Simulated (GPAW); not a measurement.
Li2Se:

```xyz
3
Lattice="0.0000 3.0025 3.0025 3.0025 0.0000 3.0025 3.0025 3.0025 0.0000" Properties=species:S:1:pos:R:3 pbc="T T T"
Se    0.0000    0.0000    0.0000
Li    4.5038    4.5038    4.5038
Li    1.5012    1.5012    1.5012
```

| Quantity | Value |
| --- | --- |
| Program | GPAW 26.7.0 |
| Task | single point |
| Functional | PBE |
| Potentials or basis | GPAW PAW data sets (gpaw-data 1.2.1) |
| Cutoff | 800 eV |
| Basis | pw |
| k mesh | 8 × 8 × 8 |
| Occupations | fermi-dirac, width 0.05 eV |
| Spin | no spin polarisation |

On this cell: pressure 0.4 GPa; largest force zero by symmetry; band gap on the k mesh 2.97 eV, indirect (least direct gap 3.38 eV).

The same run follows on a disturbed copy (atoms moved at random, drawn with an rms of 0.05 Å):

```
Se Li
1.0
     0.00000    3.00250    3.00250
     3.00250    0.00000    3.00250
     3.00250    3.00250    0.00000
Se Li
1 2
Direct
  0.99757 0.99080 0.00374
  0.75222 0.75467 0.74806
  0.25245 0.24241 0.26134
```

Task: What changes?

Result: The energy moves by +2.1 meV/atom; pressure 0.4 GPa; largest force 0.160 eV/Å; band gap on the k mesh 2.93 eV, indirect (least direct gap 3.34 eV).

Forces on the atoms (eV/Å):
```
Se   0.084  0.063  0.121
Li  -0.039  0.024 -0.118
Li  -0.045 -0.088 -0.003
```

Stress tensor (GPa, compression positive):
```
 0.42  0.15 -0.12
 0.15  0.43  0.01
-0.12  0.01  0.42
```

A k mesh can miss the band edges.

Run times: of two timed runs behind this (PBE single point; inputs of 3 atoms), the shorter needed 15 s of wall time and the longer 1.9 min, on one thread of Arm Neoverse V2. The hosts were shared with other jobs.
